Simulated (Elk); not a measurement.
Set up this calculation in Elk 11.2.3 (patched build), as an ASE script.

| Quantity | Value |
| --- | --- |
| Task | equation of state |
| Functional | EV93 |
| Potentials or basis | APW+lo |
| rgkmax | 8 |
| k mesh | 6 × 6 × 6 |
| Occupations | fermi-dirac, width 0.027211 eV |
| Spin | no spin polarisation |
| Local orbitals added to the species files | ["Ba f"] |
| Muffin-tin radii | F 1.98, Ba 2.77 bohr |
| gmaxvr | 14 |
| lmaxapw | 9 |
| lmaxo | 8 |
| nrmtscf | 1.5 |
| nempty | 8 |
| epspot | 1e-06 |
| epsengy | 1e-05 |
| maxscl | 120 |
| tforce | yes |

The system is BaF2 (Frankdicksonite).

```
Ba F
1.0
     0.00000    3.10005    3.10005
     3.10005    0.00000    3.10005
     3.10005    3.10005    0.00000
Ba F
1 2
Direct
  0.00000 0.00000 0.00000
  0.75000 0.75000 0.75000
  0.25000 0.25000 0.25000
```

The input as run:

run.py

```python
from ase.io import read
from ase.calculators.elk import ELK, ElkProfile

atoms = read("BaF2.cif")
params = {
    'tasks': [[0]],
    'xctype': [100, 35, 130],
    'ngridk': [6, 6, 6],
    'rgkmax': 8.0,
    'gmaxvr': 14.0,
    'lmaxapw': 9,
    'lmaxo': 8,
    'nrmtscf': 1.5,
    'nempty': 8,
    'epspot': 1e-06,
    'epsengy': 1e-05,
    'maxscl': 120,
    'stype': 3,
    'swidth': 0.000999986,
    'tforce': True,
}
atoms.calc = ELK(profile=ElkProfile(command="elk", sppath="./"), directory=".", **params)
print("forces (eV/A)")
print(atoms.get_forces().round(5))
print("energy (eV)", atoms.get_potential_energy())
print("Fermi level (eV)", atoms.calc.get_fermi_level())
```

Potentials or basis: APW+lo.

The run is started by

```bash
$ OMP_NUM_THREADS=4 python run.py
```

It gave:

```yaml
Equilibrium_volume: outside the volumes run
```

Wall time 2.1 min on 4 threads of Arm Neoverse N1, on a shared host.
